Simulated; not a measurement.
# BW2: the effect of functional

Crystal: BW2.

```xyz
6
Lattice="-2.7840 2.7840 2.3720 2.7840 -2.7840 2.3720 2.7840 2.7840 -2.3720" Properties=species:S:1:pos:R:3 pbc="T T T"
W     0.9421    1.8419    2.3720
W     1.8419   -0.9421    2.3720
W     1.8419    0.9421    0.0000
W     0.9421    3.7261    0.0000
B     0.0000    0.0000    3.5580
B     0.0000    0.0000    1.1860
```

Alike in all runs:

```yaml
Program: an electronic-structure code
Task: band structure
Potentials_or_basis: built-in PAW
k_mesh: 5 × 5 × 5
Occupations: fermi-dirac, width 0.05 eV
Spin: no spin polarisation
```

```csv
functional,cutoff,pressure (GPa),largest force (eV/Å)
LDA,420 eV (not typed: the program's choice for these potentials),?,?
PBE,420 eV (not typed: the program's choice for these potentials),4.8,0.15
PBEsol,420 eV (not typed: the program's choice for these potentials),-3.4,0.16
RPBE,420 eV (not typed: the program's choice for these potentials),8.8,0.16
revPBE,420 eV (not typed: the program's choice for these potentials),7.7,0.16
BLYP,420 eV (not typed: the program's choice for these potentials),15.4,0.09
r2SCAN,500 eV (not typed: the program's choice for these potentials),0.2,0.14
```

Question: What does the run with functional LDA give?

Answer: Pressure -9.2 GPa; largest force 0.12 eV/Å.

Caveats: the PAW data sets come from PBE, with cores solved anew for the run's functional, which leaves a small shift of forces and pressure (some runs).

Wall-clock times with 6 atoms in the input: PBE band structure, 11 s; PBEsol band structure, 12 s; RPBE band structure, 12 s; BLYP band structure, 12 s; LDA band structure, 19 s; revPBE band structure, 19 s; r2SCAN band structure, 25 s. They ran on 2 threads of Arm Neoverse N1. The times give a sense of scale, and aren't a controlled comparison. The hosts were shared, and the program was a development build.
